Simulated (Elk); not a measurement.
Density of states of MnO

Space group P6_3mc (No. 186). a = 3.372 Å, b = 3.372 Å, c = 5.386 Å, α = 90.00°, β = 90.00°, γ = 120.00°
```csv
atom,site,symmetry,x,y,z
Mn,2b,3m.,0.3333,0.6667,0.0110
O,2b,3m.,0.3333,0.6667,0.3755
```

The runs use the primitive cell with vectors (3.372, 0.000, 0.000), (-1.686, 2.920, 0.000), (0.000, 0.000, 5.386) Å, to which the k mesh refers.

Symmetry: P6_3mc, No. 186, hexagonal system. The conventional cell has a = 3.372 Å, b = 3.372 Å, c = 5.386 Å, α = 90.00°, β = 90.00°, γ = 120.00°. Mn (site symmetry 3m) is surrounded by 4 O at 1.96 to 2.08 Å. O (site symmetry 3m) is surrounded by 4 Mn at 1.96 to 2.08 Å.

The geometry is COD entry 4117966, unchecked; take it as a test cell.

Semilocal functionals without U often leave such compounds metallic or with too small a gap, and the real magnetic order may differ.

Runs of this kind can end on a higher state of the open shell or of the magnetic order, so this needn't be the ground state of the method.

Computed with DFT, PBE, all-electron APW+lo, Dirac cores, scalar-relativistic bands (Elk 11.2.3 with local patches).

The runs use a Γ-centred 10×10×6 k mesh, Fermi–Dirac smearing of 0.0544 eV, R·Kmax = 8 on the mean sphere radius, lmax = 10, spin-polarised from start moments Mn1 up, Mn2 up, ending with a cell moment of 9.99 μB; no run of a second program bears this one out, and levels, gaps and moments can depend on Elk's basis and start.

Which of the resolved shells contributes most within 0.3 eV of the Fermi level?

Mn d, with 59 % of all states there; O p follows with 11 %.

Where is the centre of the filled Mn d states between -15 eV and the top of the filled states?

-2.86 eV from the Fermi level.

Tabulate the density of states.

States per eV and cell, averaged over 0.4 eV, from -5.9 to 3.9 eV, with energies (bin centres) from the Fermi level; empty bins are left out. The partial columns, the largest 3 alone, are parts inside the muffin-tin spheres by angular momentum, or the part between the spheres (interstitial), summed over atoms of an element and both spins.
```
E (eV)  spin-up  spin-down  Mn d  interstitial   O p
  -5.8     3.97       1.91  0.99          2.13  2.59
  -5.4     1.02       2.01  0.34          1.10  1.50
  -5.0     0.00       5.16  0.47          1.80  2.78
  -4.7     0.00       3.40  0.30          1.15  1.89
  -4.3     0.00       0.01  0.00          0.00  0.01
  -3.9     0.01       0.00  0.01          0.00  0.00
  -3.5     1.38       0.00  1.09          0.26  0.02
  -3.1     4.04       0.00  3.27          0.66  0.07
  -2.7     4.87       0.00  4.08          0.64  0.12
  -2.3     3.33       0.00  2.68          0.44  0.17
  -2.0     2.57       0.00  1.93          0.35  0.23
  -1.6     2.77       0.00  1.92          0.41  0.36
  -1.2     2.88       0.00  1.83          0.45  0.51
  -0.8     2.56       0.00  1.58          0.37  0.56
  -0.4     1.24       0.00  0.74          0.15  0.33
   0.0     0.35       0.21  0.33          0.12  0.11
   0.4     0.14       1.70  1.11          0.59  0.08
   0.7     0.15       2.64  1.75          0.86  0.12
   1.1     0.17       3.19  2.29          0.84  0.15
   1.5     0.20       4.72  3.56          1.02  0.23
   1.9     0.23       3.47  2.70          0.73  0.18
   2.3     0.27       3.58  2.90          0.61  0.22
   2.7     0.31       4.07  3.16          0.70  0.39
   3.1     0.37       2.26  1.69          0.51  0.33
   3.4     0.48       0.89  0.60          0.45  0.21
   3.8     0.55       0.33  0.16          0.48  0.12
```

Time and hardware: the Elk run behind this (4 atoms in its input) took 25 min of wall time on one thread of Intel Xeon Platinum 8488C (Sapphire Rapids). Launch command: `OMP_NUM_THREADS=1 elk`. The host was shared, so the time is rough.
